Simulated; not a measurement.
## How far is PAW off for TaC?

```
CELL_PARAMETERS angstrom
0.00000 2.18375 2.31608
2.18375 0.00000 2.31608
2.18375 2.18375 0.00000
ATOMIC_POSITIONS crystal
Ta 0.00000 0.00000 0.00000
C 0.50000 0.50000 0.50000
```

Atoms are numbered in the order listed.

The cell is COD entry 9008731, as deposited and not checked against the literature; nothing was relaxed. The listed cell was then made from it by scaling, straining or moving an atom.

Spin polarisation is left out, and whether a magnetic state lies lower isn't shown here.

No spin–orbit coupling, which matters for the heavy atoms here.

Methods: DFT, PBE, PAW with the program's default frozen-core files, scalar-relativistic; DFT, PBE, all-electron PAW with datasets made for the crystal, scalar-relativistic; DFT, PBE, all-electron LAPW, scalar-relativistic.

For PAW: a Γ-centred 16×16×16 k mesh, Fermi–Dirac smearing of 0.05 eV, cutoff 420 eV, no spin polarisation. The crystal-made all-electron datasets (AE datasets) take a cutoff of 460 eV at this cell. LAPW targets a basis error of 1 meV/atom. The runs share mesh, smearing and spin set-up. Plane-wave (PAW) pressures include the program's estimate of the Pulay term.

Stress and pressure are positive in compression.

The change that made this cell: z strained by +4 % at fixed volume.

Spin–orbit coupling is left out, which moves gradients at and beside heavy atoms by some per cent and at worst by a factor of two.

In a metal, gradients converge slowly with the k mesh: the values move by tens of per cent from one mesh to another, at times in sign, so only the comparison on one mesh counts.

```csv
quantity,PAW,AE datasets,LAPW
pressure (GPa),7.30,7.20,7.20
stress xx (GPa),18.81,18.63,18.63
stress zz (GPa),-15.73,-15.67,-15.67
field gradient Vzz at Ta1 (10²¹ V/m²),28.03,26.60,–
field gradient Vzz at C2 (10²¹ V/m²),1.04,1.04,–
```

PAW's pressure differs from the LAPW value by +0.10 GPa.

Run times: 3 timed runs behind this (inputs of 2 atoms) took 5.8 to 77 s of wall time each, on one thread (processor not recorded). The program was a development build.
